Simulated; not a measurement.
K₂Se (started from an entry of an open crystallographic database), relaxed with r2SCAN: 4 runs in a plane-wave code, each a calculation of independent-particle optics. It is cubic, Fm-3m (No. 225); conventional cell a = 7.681 Å, 37.76 Å³ an atom. K is surrounded by 4 Se at 3.33 Å; Se is surrounded by 8 K at 3.33 Å. The values are computed, spin-unpolarised, and not measurements.

```xyz
3
Lattice="0.0000 3.8405 3.8405 3.8405 0.0000 3.8405 3.8405 3.8405 0.0000" Properties=species:S:1:pos:R:3 pbc="T T T"
K     1.9202    1.9202    1.9202
K     5.7607    5.7607    5.7607
Se    0.0000    0.0000    0.0000
```

On meshes this coarse, single peaks can be features of the mesh. No local fields, no excitons; the zone sum runs over the cells of the mesh, and ε∞ includes the bands left out of the spectrum. Up to four peaks are listed, those above 15 % of the tallest and inside the complete range; the four can differ from row to row. Rows marked drawn have settings drawn at random (some not listed).

```json
{"functional": "PBE", "k mesh": "4×4×4", "broadening (eV)": "0.1", "scissors (eV)": "0.00", "range (eV)": "0–14", "settings": "chosen", "direct gap on the mesh before scissors (eV)": "2.28", "ε∞ xx": "3.75", "ε∞ yy": "3.75", "ε∞ zz": "3.75", "complete up to (eV)": "14.0", "tallest peaks of mean ε₂ (eV)": "4.20 5.15 5.60 7.90"}
{"functional": "r2SCAN", "k mesh": "4×4×4", "broadening (eV)": "0.1", "scissors (eV)": "0.00", "range (eV)": "0–14", "settings": "chosen", "direct gap on the mesh before scissors (eV)": "2.68", "ε∞ xx": "3.41", "ε∞ yy": "3.41", "ε∞ zz": "3.41", "complete up to (eV)": "14.0", "tallest peaks of mean ε₂ (eV)": "4.35 5.80 5.95 6.25"}
{"functional": "PBE", "k mesh": "4×4×4", "broadening (eV)": "0.1", "scissors (eV)": "0.84 (to HSE06)", "range (eV)": "0–14", "settings": "chosen", "direct gap on the mesh before scissors (eV)": "2.28", "ε∞ xx": "3.39", "ε∞ yy": "3.39", "ε∞ zz": "3.39", "complete up to (eV)": "14.0", "tallest peaks of mean ε₂ (eV)": "5.05 6.00 6.40 8.75"}
{"functional": "PBE", "k mesh": "4×4×4", "broadening (eV)": "0.03", "scissors (eV)": "2.50", "range (eV)": "0.5–30", "settings": "drawn", "direct gap on the mesh before scissors (eV)": "2.28", "ε∞ xx": "2.92", "ε∞ yy": "2.92", "ε∞ zz": "2.92", "complete up to (eV)": "30.0", "tallest peaks of mean ε₂ (eV)": "6.80 7.60 8.00 10.40"}
```

The fundamental gap is indirect (2.15 eV with PBE on 4×4×4); the table holds the direct one. The two differ by only 0.13 eV.

Spin-orbit coupling is left out.

Timing: 4 timed runs behind this (inputs of 3 atoms) needed 3.8 to 7.2 s of wall time each, on 4 threads of Arm Neoverse V2. Launch command: `dft run input.yaml --threads 4 --pin off --max-ram 3686MiB --backend cpu --events-out ev --progress --plain --runs-dir out`. The hosts were shared, so the times are rough. The program was a development build.
